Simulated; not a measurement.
**How settings move the results for LuHg**

```yaml
crystal:
  lattice:
    - [3.61003, 0.00000, 0.00000]
    - [0.00000, 3.61003, 0.00000]
    - [0.00000, 0.00000, 3.61003]
  atoms:
    - { symbol: Lu, position: [0.50000, 0.50000, 0.50000] }
    - { symbol: Hg, position: [0.00000, 0.00000, 0.00000] }
```

Atom numbers follow the list: Lu1, Hg2.

The cell is the one relaxed in the Materials Project (mp-2522), not relaxed further here; entries there can be hypothetical.

No spin–orbit coupling, which matters for the heavy atoms here.

The calculation used DFT, PBE, PAW with the program's default frozen-core files, scalar-relativistic.

The runs use a Γ-centred 10×10×10 k mesh, Fermi–Dirac smearing of 0.05 eV, cutoff 420 eV, no spin polarisation. One setting is then changed at a time.

P includes the program's estimate of the Pulay (finite-basis) term, listed apart; without it the pressure would be far more sensitive to the cutoff.

| PAW cutoff (eV) | free energy less the base's (meV/atom) | P (GPa) | Pulay term in P (GPa) |
| --- | --- | --- | --- |
| 420 (base) | 0.0 | 2.84 | 0.06 |
| 150 | 51022 | 13.47 | 1159.59 |
| 200 | 9306 | ? | 307.66 |
| 250 | 1128 | 3.22 | 60.61 |
| 350 | 5.6 | 2.84 | 0.43 |
| 500 | -1.4 | 2.84 | ? |

Task: Fill in "Pulay term in P (GPa)" for the row "500".

Result: 0.01.

Task: Fill in "P (GPa)" for the row "200".

Result: 5.90.

Cost: 6 timed runs behind this (inputs of 2 atoms) needed 3.7 to 18 s of wall time each (median 5.2 s), on one thread (processor not recorded). The program was a development build.
